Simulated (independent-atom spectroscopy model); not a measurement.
# X-ray fluorescence of LiZnPS₄

Material: LiZnPS₄, density 2.621 g/cm³ (from a cell in the Crystallography Open Database). Calculated with the Sherman equation for a thick sample under monochromatic light: primary fluorescence only, ideal detector. Only a fixed set of main lines is modelled (Kα, Kβ; from Sc Lℓ, Lη, Lα, Lβ1-4,6,15, Lγ1-3; from Gd Mα and Mβ, which are rough), and Siegbahn partners within 80 eV are merged at their weighted mean. Lines under 1 keV or 0.3 % are left out.

Input settings:

```yaml
task: "xrf"
elements: ["Li", "Zn", "P", "S"]
counts: [1, 1, 1, 4]
density: 2.621   # g/cm^3
photon_energy: 22.163   # keV
incidence_angle: 90   # deg
take_off_angle: 30   # deg
```

Conditions: 22.163 keV photons, incidence 90°, take-off 30° from the surface.

| energy (keV) | assignment | relative intensity | depth (μm) |
| --- | --- | --- | --- |
| 2.307 | S Kα1,2 | 0.47 | 2.1 |
| 8.631 | Zn Kα1,2 | 100.0 | 27 |
| 9.572 | Zn Kβ1,3 | 17.9 | 36 |

The depth is the 1/e sampling depth of each line in this geometry.

Problem. How do the shares of the listed intensity compare with the atomic fractions?

Solution. Zn: 99.6 % of the intensity, 14.3 % of the atoms; S: 0.4 % of the intensity, 57.1 % of the atoms. Excitation, fluorescence yield and absorption in the matrix differ from line to line. No peak is listed for Li, P (not excited, outside the range or under the cut).
